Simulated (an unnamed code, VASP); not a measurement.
# One calculation of ScAl, two programs

```
Sc Al
1.0
     3.37910    0.00000    0.00000
     0.00000    3.37910    0.00000
     0.00000    0.00000    3.37910
Sc Al
1 1
Direct
  0.50000 0.50000 0.50000
  0.00000 0.00000 0.00000
```

The cell comes from a database or a generator and needn't be the stable form of this composition.

Alike in both runs: functional PBE; k mesh 12 × 12 × 12; occupations gaussian, width 0.1 eV; no spin polarisation.

The unnamed code relaxed the structure, and its values are those at the end. VASP's run is a single point on that final structure, the one shown.

|  | VASP | unnamed code |
| --- | --- | --- |
| version | VASP 6.6.1 | unnamed code |
| potentials or method | VASP PAW PBE potentials, release 64 (Sc_sv, Al) | scalar-relativistic, plane waves, PAW |
| plane-wave cutoff (eV) | 520 | 420 |
| valence electrons in the cell | 14 | 14 |

VASP gave:

- gap on the k mesh at the Fermi level (eV): none
- pressure (GPa): 0.1

**Question.** What did the unnamed code give for the same quantities?

**Answer.** gap on the k mesh at the Fermi level (eV): none; pressure (GPa): 0.0.

A gap of «none» marks a metal or a gap that the smearing closes. The functional is the same, so the differences come from potentials, cutoffs and numerics.

How long it took:

|  | unnamed code | VASP |
| --- | --- | --- |
| wall time | 4.8 s | not given |
| run on | 2 threads | 1 core |
| processor | AMD EPYC 7R43 (Zen 3) | Intel Xeon 6975P-C (Granite Rapids) |
| launch command | `dft run input.yaml --threads 2 --pin off --max-ram 7168MiB --backend cpu --events-out ev --progress --plain --runs-dir out` | `mpirun -np 1 vasp_std > vasp.out` |

Each time is that of a single run on a shared host, so it is rough. The unnamed code's time covers its whole relaxation, of 4 steps. The unnamed code was a development build.
